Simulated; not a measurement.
Debugging a comparison of functionals at one structure of Co, space group P-3m1 (unnamed code's Python interface).

`run_xc.py`
```python
"""One structure of Co under several functionals."""

import dft
from ase import Atoms
import pandas as pd

atoms = Atoms(
    ["Co", "Co"],
    scaled_positions=[
        (2 / 3, 1 / 3, 0.259861),
        (1 / 3, 2 / 3, 0.740139),
    ],
    cell=[
        (2.487365, 0.0, 0.0),
        (-1.243682, 2.154121, 0.0),
        (0.0, 0.0, 4.06329),
    ],
    pbc=True,
)
atoms.set_initial_magnetic_moments([2.5, 2.5])
system = dft.Crystal.from_ase(atoms)

calc = (
    system.calculation()
    .basis(600)
    .kpoints(spacing=0.24)  # the mesh must be finer for metals
    .occupations("Gaussian", width=0.1)  # smearing steadies the SCF of a metal
    .spin("collinear")
      # minus the gradient of the free energy
    .stress()  # positive in compression
)

rows = []
for value in ["pbesol", "lda", "blyp"]:
    r = calc.functional(value).run(threads=1).report
    rows.append((value, r["free_energy_ev"] / len(r["lattice"]["sites"]), r["n_iterations"], sum(r["stress_gpa"][i][i] for i in range(3)) / 3, max(abs(f) for row in r["forces_ev_ang"] for f in row), r["magnetization_mub"], r["n_kpoints"]))

table = pd.DataFrame(rows, columns=["functional", "F/atom (eV)", "iterations", "P (GPa)", "max component (eV/A)", "moment (muB)", "k-points"])
print(table.round(5).to_string(index=False))
```

```console
$ python run_xc.py
Traceback (most recent call last):
  File "run_xc.py", line 36, in <module>
    rows.append((value, r["free_energy_ev"] / len(r["lattice"]["sites"]), r["n_iterations"], sum(r["stress_gpa"][i][i] for i in range(3)) / 3, max(abs(f) for row in r["forces_ev_ang"] for f in row), r["magnetization_mub"], r["n_kpoints"]))
                                                                                                                                                                     ~^^^^^^^^^^^^^^^^^
KeyError: 'forces_ev_ang'
```

Why does it end like this?

The fault: the script reads a product that it never asked for. Mended:

```diff
--- before
+++ after
@@ -28,3 +28,3 @@
     .spin("collinear")
-      # minus the gradient of the free energy
+    .forces()  # minus the gradient of the free energy
     .stress()  # positive in compression
```

After the fix:

`python run_xc.py` gives:
```text
functional  F/atom (eV)  iterations   P (GPa)  max component (eV/A)  moment (muB)  k-points
    pbesol  -5092.97239          10  -9.67067               0.43546       3.23391       126
       lda  -5062.70920          11 -17.67060               0.39111       3.18481       126
      blyp  -5134.24327          11   9.62155               0.50802       3.19481       126
```

The magnetic order follows from the starting moments and needn't be the lowest. BLYP can be off by several per cent in the lattices of metals, and by several GPa in the pressure at a fixed cell. The overall sign of a collinear moment is arbitrary, and semilocal functionals can give small moments to compounds that are paramagnetic. Pressure is positive in compression. This isn't the structure that Co takes at ambient conditions. Total energies of different functionals can't be compared; pressures, moments and gaps at this one structure can. Timing: 48 s on 1 thread of Arm Neoverse V1 (shared host), peak memory 0.56 GiB.
